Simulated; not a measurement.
# TiAu under changes of volume

One of the cells (17.588 Å³/atom); the others are scaled copies at fixed shape and fractional positions:

```
CELL_PARAMETERS angstrom
2.98648 0.00000 0.00000
-1.49324 2.58636 0.00000
0.00000 0.00000 4.55402
ATOMIC_POSITIONS crystal
Au 0.33333 0.66667 0.50000
Ti 0.00000 0.00000 0.00000
```

Measurements of this composition are mostly on another form, of space group No. 51.

- Program: an electronic-structure code
- Functional: LDA
- Potentials or basis: all-electron LAPW, scalar-relativistic
- Cutoff: 237 eV (chosen from the basis error)
- Basis error allowed: 0.001 eV/atom
- k mesh: 10 × 10 × 6
- Occupations: fermi-dirac, width 0.05 eV
- Spin: no spin polarisation

| volume (Å³/atom) | energy over the lowest point (meV/atom) | pressure (GPa) |
| --- | --- | --- |
| 16.533 | 0.00 | -3.6 |
| 16.884 | ? | ? |
| 17.236 | 28.82 | -9.1 |
| 17.588 | 51.52 | -11.4 |
| 17.940 | 78.85 | -13.3 |
| 18.291 | 110.22 | -15.1 |
| 18.643 | 145.13 | -16.6 |

What does the run at 16.884 Å³/atom give?

Energy over the lowest point 11.39 meV/atom; pressure -6.5 GPa.

Worked out: A Birch-Murnaghan fit of order 3 (a polynomial in V^(-2/3)) to the other rows has its minimum at 16.14 Å³/atom, just outside them, with B0 = V·E''(V) = 165 GPa and B' = 5.0 at fixed shape and positions, which overstates the stiffness. It gives 11.38 meV/atom at 16.884 Å³/atom, against the run's 11.39, and -dE/dV = -6.6 GPa, against -6.5.

Energies are extrapolated to zero smearing.

Run times: 7 timed runs behind this (LDA single point; inputs of 2 atoms) took 31 to 33 s of wall time each (median 32 s), on one thread of Arm Neoverse V2. Launch command: `dft run input.yaml --threads 1 --pin off --max-ram 3072MiB --backend cpu --events-out ev --progress --plain --runs-dir out`. The hosts were shared with other jobs. The program was a development build.
